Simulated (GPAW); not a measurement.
# Fe in GPAW: the effect of strain

Fe:

```
CELL_PARAMETERS angstrom
-1.44300 1.44300 1.38528
1.44300 -1.44300 1.38528
1.44300 1.44300 -1.38528
ATOMIC_POSITIONS crystal
Fe 0.00000 0.00000 0.00000
```

The cell isn't the ideal one: strain = -0.04.

Alike in all runs:

* Program: GPAW 26.7.0
* Task: single point
* Functional: PBE
* Potentials or basis: GPAW PAW data sets (gpaw-data 1.2.1)
* Cutoff: 600 eV
* Basis: pw
* k mesh: 10 × 10 × 10
* Occupations: fermi-dirac, width 0.05 eV
* Spin: collinear spin, ferromagnetic start
* Starting moments: [3.0] μB
* Maxiter: 150

```csv
strain,pressure (GPa),moment (μB)
-0.04,?,?
-0.02,-6.1,2.15
-0.01,-8.0,2.15
0.02,-12.1,2.21
```

Problem. What does the run with strain -0.04 give?

Solution. Pressure -1.9 GPa; moment 2.14 μB.

Worked out: A straight line through the other rows of the pressure, of slope -147 GPa per unit of strain, extrapolates to -3.3 GPa, against the run's -1.9. A straight line through the other rows of the moment, of slope 1.62 μB per unit of strain, extrapolates to 2.11 μB, against the run's 2.14.

Caveats: the density grid can change from cell to cell, which puts small steps into energies and stress.

Cost: 4 timed runs behind this (PBE single point) needed 19 to 30 s of wall time each, on one thread of Arm Neoverse V1 or Arm Neoverse V2. The hosts were shared, so the times are rough.
